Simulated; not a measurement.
Method: DFT PBE, scalar-relativistic, plane waves, PAW. All cells share a 420 eV cutoff and Γ-centred k meshes spaced at most about 0.3 Å⁻¹ (about 0.25 or finer for metals, 2π included). Spin is collinear.

These are static total energies at zero pressure.

Question: Order these relaxed structures of FeNiGe by energy, lowest first, with the energy over the lowest of them.
A.
(parallel moments up to 3.0 μB)
```
Ge Fe Ni
1.0
     3.34082    0.00000    0.00000
     0.00000    3.34082    0.00000
     0.00000    0.00000    4.45032
Ge Fe Ni
1 1 1
Direct
  0.00000 0.00000 0.50000
  0.50000 0.50000 0.00000
  0.00000 0.00000 0.00000
```

B.
(parallel moments up to 2.1 μB)
```
Ni Ge Fe
1.0
     4.39434    0.00000    0.00000
     0.00000    2.68768    0.00000
    -2.11497    0.00000    6.22957
Ni Ge Fe
2 2 2
Direct
  0.96137 0.00000 0.64419
  0.97239 0.50000 0.00039
  0.80887 0.50000 0.31058
  0.48700 0.50000 0.69322
  0.44118 0.00000 0.00269
  0.32920 0.00000 0.34893
```

C.
(parallel moments up to 2.4 μB)
```
Ni Ge Fe
1.0
     4.08015    0.00000    0.00000
    -2.04008    3.53351    0.00000
     0.00000    0.00000    5.09859
Ni Ge Fe
2 2 2
Direct
  0.66667 0.33333 0.25000
  0.33333 0.66667 0.75000
  0.66667 0.33333 0.75000
  0.33333 0.66667 0.25000
  0.00000 0.00000 0.50000
  0.00000 0.00000 0.00000
```

D.
(parallel moments up to 1.9 μB)
```
Ge Fe Ni
1.0
     3.27530    0.00000    0.00000
     0.00000    3.27530    0.00000
     0.00000    0.00000    4.61504
Ge Fe Ni
1 1 1
Cartesian
  1.6376 1.6376 0.0000
  0.0000 0.0000 0.0000
  0.0000 0.0000 2.3075
```

Answer: C (0 meV/atom), B (98 meV/atom), A (624 meV/atom), D (881 meV/atom). Forms: C P6_3/mmc; B Pm; A P4/mmm; D P4/mmm. Counting Ge atoms around Fe and Ni (those within 1.25 times the shortest such distance or 1.15 times the sum of covalent radii, 1.27 where that leaves under three; the shortest distance is added where it exceeds 1.18 times the sum of covalent radii; a slash parts the counts of unlike sites): C has Fe 6, Ni 5; B has Fe 4/6, Ni 2/6; A has Fe 8 from 3.2 Å, Ni 2; D has Fe 4, Ni 8 from 3.3 Å. Origin: A and D, invented; B, invented, then shaken at random and relaxed again; C, reached from a Materials Project cell. Shaken at random and relaxed again, D falls into B, 0.78 eV/atom lower, so it is a saddle point or a shallow minimum.

The magnetic state reached may not be the lowest. Cells without such a test can be saddle points. Some candidate types were left out of the draw beforehand, so a known form may be missing.
